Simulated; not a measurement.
## CsAu: the effect of functional

CsAu:

```
Au Cs
1.0
     4.34151    0.00000    0.00000
     0.00000    4.34151    0.00000
     0.00000    0.00000    4.34151
Au Cs
1 1
Cartesian
  0.0000 0.0000 0.0000
  2.1708 2.1708 2.1708
```

The cell isn't the ideal one: volume scaled by 1.06.

Alike in all runs:

| Item | Value |
| --- | --- |
| Program | unnamed code |
| Task | single point |
| Potentials or basis | all-electron LAPW, scalar-relativistic |
| Cutoff | 117 eV (chosen from the basis error) |
| Basis error allowed | 0.001 eV/atom |
| k mesh | 6 × 6 × 6 |
| Occupations | fermi-dirac, width 0.05 eV |
| Spin | no spin polarisation |

Question: One run gave: gap on the mesh 1.38 eV; pressure -0.6 GPa. Which functional did it use?
A. r2SCAN
B. PBEsol
C. LDA

Answer: A.

| functional | gap on the mesh (eV) | pressure (GPa) |
| --- | --- | --- |
| LDA | 0.97 | -2.6 |
| PBEsol | 0.98 | -1.4 |
| r2SCAN | 1.38 | -0.6 |

Caveats: spin-orbit coupling is left out, which moves the levels of the heavy elements.

A k mesh can miss the band edges.

Wall times with 2 atoms in the input: PBEsol single point, 4.5 s; LDA single point, 5.2 s; r2SCAN single point, 5.9 s. They ran on one thread of Intel Xeon 6975P-C (Granite Rapids). Each time covers all that its run computed. The hosts were shared with other jobs. The program was a development build.
